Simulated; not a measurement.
Energy landscape near a SrAlGeH structure

Level of theory: DFT PBE, scalar-relativistic, plane waves, PAW.

Cutoff 420 eV; k points 9×9×8 on the computed 4-atom cell (Γ-centred); Gaussian smearing, width 0.05 eV; no spin polarisation.

Reference cell:

```xyz
4
Lattice="4.2658 0.0000 0.0000 -2.1329 3.6943 0.0000 0.0000 0.0000 4.9673" Properties=species:S:1:pos:R:3 pbc="T T T"
Sr    0.0000    2.4629    0.0229
Al    0.0000    0.0000    2.2753
Ge    2.1329    1.2314    2.7881
H     0.0000    0.0000    0.5228
```

Each variant moves atoms of this cell by the vectors given, if any (Å), and then applies a symmetric strain (tensor components, Cartesian axes). The reference cell isn't relaxed at this level. Energies are per atom at zero smearing, counted from the lowest variant. Pressure is positive in compression.

1. strain (xx yy zz yz xz xy, %) -5.15 -5.15 3.85 0.00 0.00 0.00; moves: Sr1 (0.000, 0.000, 0.054); Al2 (0.000, 0.000, -0.081); Ge3 (0.000, 0.000, -0.110); H4 (0.000, 0.000, 0.136)
2. strain (xx yy zz yz xz xy, %) -4.62 -4.62 1.38 0.00 0.00 0.00; moves: Sr1 (0.000, 0.000, -0.037); Al2 (0.000, 0.000, 0.132); Ge3 (0.000, 0.000, -0.139); H4 (0.000, 0.000, 0.044)
3. strain (xx yy zz yz xz xy, %) -1.81 -1.81 7.19 0.00 0.00 0.00; moves: Sr1 (0.000, 0.000, -0.004); Al2 (0.000, 0.000, 0.060); Ge3 (0.000, 0.000, -0.096); H4 (0.000, 0.000, 0.040)
4. strain (xx yy zz yz xz xy, %) 4.57 4.57 3.07 0.00 0.00 0.00; moves: Sr1 (0.000, 0.000, 0.021); Al2 (0.000, 0.000, 0.384); Ge3 (0.000, 0.000, -0.103); H4 (0.000, 0.000, -0.302)
5. no strain; moves: H4 (0.000, 0.150, 0.000)
6. strain (xx yy zz yz xz xy, %) 2.53 2.53 4.03 0.00 0.00 0.00; moves: Sr1 (0.000, 0.000, -0.012); Al2 (0.000, 0.000, -0.157); Ge3 (0.000, 0.000, 0.063); H4 (0.000, 0.000, 0.106)
7. strain (xx yy zz yz xz xy, %) -3.45 -3.45 2.55 0.00 0.00 0.00; moves: Sr1 (0.000, 0.000, -0.037); Al2 (0.000, 0.000, -0.166); Ge3 (0.000, 0.000, 0.244); H4 (0.000, 0.000, -0.041)

```
variant  ΔE (meV/atom) P (GPa) largest force (eV/Å) gap on mesh (eV) space group
      1              ?        ?                     ?                 ?            ?
      2           75.1     7.19                  0.90              0.73         P3m1
      3           26.9     0.22                  0.61              0.86         P3m1
      4          126.7    -5.53                  0.40              0.13         P3m1
      5            0.0     0.23                  0.40              0.71           Cm
      6           65.3    -2.07                  2.39              0.65         P3m1
      7              ?        ?                     ?                 ?            ?
```

Q: Give the withheld rows.

A:
```json
{"variant": "1", "ΔE (meV/atom)": "92.3", "P (GPa)": "8.18", "largest force (eV/Å)": "1.35", "gap on mesh (eV)": "0.83", "space group": "P3m1"}
{"variant": "7", "ΔE (meV/atom)": "85.3", "P (GPa)": "3.94", "largest force (eV/Å)": "1.70", "gap on mesh (eV)": "0.29", "space group": "P3m1"}
```

An odd mesh misses points on the zone edge, so a gap read on it can be too wide.

Cost: 7 timed runs behind this (PBE single point; inputs of 4 atoms) took 12 to 32 s of wall time each (median 14 s), on one thread (processor not recorded). The program was a development build.
